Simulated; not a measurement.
## NbAl3: the effect of functional

Crystal: NbAl3.

```xyz
4
Lattice="-1.9546 1.9546 4.3766 1.9546 -1.9546 4.3766 1.9546 1.9546 -4.3766" Properties=species:S:1:pos:R:3 pbc="T T T"
Nb    0.0000    0.0000    0.0000
Al    1.9546    0.0000    2.1883
Al    0.0000    1.9546    2.1883
Al    0.0000    0.0000    4.3766
```

The cell comes from a database or a generator and needn't be the stable form of this composition.

The cell isn't the ideal one: volume scaled by 1.06.

Alike in all runs:

* Program: an electronic-structure code
* Task: single point
* Potentials or basis: built-in PAW
* k mesh: 10 × 10 × 10
* Occupations: fermi-dirac, width 0.05 eV
* Spin: no spin polarisation

```csv
functional,cutoff,pressure (GPa)
LDA,420 eV (not typed: the program's choice for these potentials),-10.3
PBEsol,420 eV (not typed: the program's choice for these potentials),-7.7
r2SCAN,500 eV (not typed: the program's choice for these potentials),?
```

Task: What does the run with functional r2SCAN give?

Result: Pressure -7.1 GPa.

Caveats: the PAW data sets come from PBE, with cores solved anew for the run's functional, which leaves a small shift of forces and pressure.

Wall time of the runs with 4 atoms in the input: PBEsol single point, 5.8 s; LDA single point, 5.9 s; r2SCAN single point, 16 s. They ran on one thread of Intel Xeon at 2.3 GHz. The times give a sense of scale, and aren't a controlled comparison. The hosts were shared with other jobs. The program was a development build.
